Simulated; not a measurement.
# BePd (Pm-3m)

Level of theory: DFT r2SCAN, scalar-relativistic, plane waves, PAW.

Cutoff 500 eV; k points 14×14×14 on the computed 2-atom cell (Γ-centred); Gaussian smearing, width 0.10 eV; no spin polarisation.

The structure is relaxed at this level of theory with its symmetry kept. Whether it is the stable form of this composition wasn't checked.

```
Be Pd
1.0
     2.81204    0.00000    0.00000
     0.00000    2.81204    0.00000
     0.00000    0.00000    2.81204
Be Pd
1 1
Direct
  0.00000 0.00000 0.00000
  0.50000 0.50000 0.50000
```

Problem. Formation energy from the elements' standard states (uncorrected)?

Solution. -0.575 eV/atom.

Problem. Density of states at the Fermi level?

Solution. 1.56 states/eV per cell.

Problem. Bulk modulus?

Solution. 185 GPa.

Problem. Its pressure derivative?

Solution. 4.6.

Problem. Bader charges (e)?

Solution. Be (1 in the cell) 1.53, Pd (1 in the cell) -1.53.

Cost: 6 runs of about 0.96 core-minutes in all, on Arm Neoverse V2 (shared hosts).